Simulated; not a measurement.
Single points with PBE, PAW, spin-restricted, at the geometries given.

Question: Rank them by formation energy per atom at these unrelaxed geometries, against the elements' usual phases, most negative first.
A.
BaGaGeH (420 eV, 9×9×7 mesh on the cell that ran, as a rule the primitive one, fermi-dirac 0.1 eV)
```cif
data_structure
_symmetry_space_group_name_H-M 'P3m1'
_symmetry_Int_Tables_number 156
_cell_length_a 4.3399
_cell_length_b 4.3399
_cell_length_c 5.1961
_cell_angle_alpha 90.000
_cell_angle_beta 90.000
_cell_angle_gamma 120.000
_cell_volume 84.76
loop_
_atom_site_label
_atom_site_type_symbol
_atom_site_symmetry_multiplicity
_atom_site_Wyckoff_symbol
_atom_site_fract_x
_atom_site_fract_y
_atom_site_fract_z
_atom_site_occupancy
Ge1 Ge 1 c 0.66667 0.33333 0.44370 1
Ba1 Ba 1 a 0.00000 0.00000 0.00000 1
Ga1 Ga 1 b 0.33333 0.66667 0.54320 1
H1 H 1 b 0.33333 0.66667 0.87300 1
```
B.
TePb (420 eV, 7×7×7 mesh on the cell that ran, as a rule the primitive one, fermi-dirac 0.1 eV)
```
Pb Te
1.0
     0.00000    3.22281    3.22281
     3.22281    0.00000    3.22281
     3.22281    3.22281    0.00000
Pb Te
1 1
Direct
  0.00000 0.00000 0.00000
  0.50000 0.50000 0.50000
```
C.
ZnAg (420 eV, 11×11×11 mesh on the cell that ran, as a rule the primitive one, gaussian 0.1803 eV)
```cif
data_structure
_symmetry_space_group_name_H-M 'Pm-3m'
_symmetry_Int_Tables_number 221
_cell_length_a 3.1581
_cell_length_b 3.1581
_cell_length_c 3.1581
_cell_angle_alpha 90.000
_cell_angle_beta 90.000
_cell_angle_gamma 90.000
_cell_volume 31.50
loop_
_atom_site_label
_atom_site_type_symbol
_atom_site_symmetry_multiplicity
_atom_site_Wyckoff_symbol
_atom_site_fract_x
_atom_site_fract_y
_atom_site_fract_z
_atom_site_occupancy
Ag1 Ag 1 a 0.00000 0.00000 0.00000 1
Zn1 Zn 1 b 0.50000 0.50000 0.50000 1
```

Answer: A (-0.51 eV), B (-0.39 eV), C (-0.05 eV).

Origins: TePb, a known structure type with other elements, at an estimated volume; ZnAg, a database entry at a rescaled volume; BaGaGeH, a database entry at a rescaled volume. Caveats for one or more cells: no spin-orbit coupling, which can shift this gap by tenths of an eV; the mesh misses a band edge that the path finds; wide smearing.

Run times: 3 timed runs behind this (inputs of 2 to 4 atoms) took 12 to 49 s of wall time each, on one thread (processor not recorded). The program was a development build.
